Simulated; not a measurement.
Free-standing chains of the atoms of YSe, named by their start (strip: triangular double chain, ladder: square double chain); atoms and period are relaxed, and energies count from relaxed bulk YSe (Fm-3m, 24.01 Å³/atom, gap on the mesh 0.00 eV).

Theory: DFT PBE, scalar-relativistic, plane waves, PAW.

Cutoff 420 eV, Gaussian smearing of 0.05 eV, energies at zero smearing, symmetry of each start kept, collinear spin where a moment is listed.

```csv
start,atoms,k mesh,excess energy (eV per host atom),period (Å),gap on the mesh (eV),highest filled level or Fermi level under vacuum (eV),size of the moment (μB per cell)
linear chain,2,1×1×13,1.719,5.273,0.60,3.86,1.00
dimerised chain,2,1×1×13,1.719,5.271,0.60,3.86,1.00
zigzag chain,2,1×1×14,1.655,4.607,0.22,-,1.00
ladder chain,4,1×1×13,1.057,5.360,0,-,0.09
strip chain*,2,1×1×23,1.643,3.988,0.10,-,0.99
```

* ends far from its start.

An odd mesh misses points on the zone edge, so a gap read on it can be too wide.

Gaps under about 0.2 eV rest on few k points and may close between them. Each run keeps its start's symmetry and one magnetic start, so lower states can exist. Rows stand on unlike meshes and boxes, so starts that end alike can differ by a few hundredths of an eV per atom.

Cost: 5 runs of about 17 core-minutes in all, on Arm Neoverse V1 (shared hosts).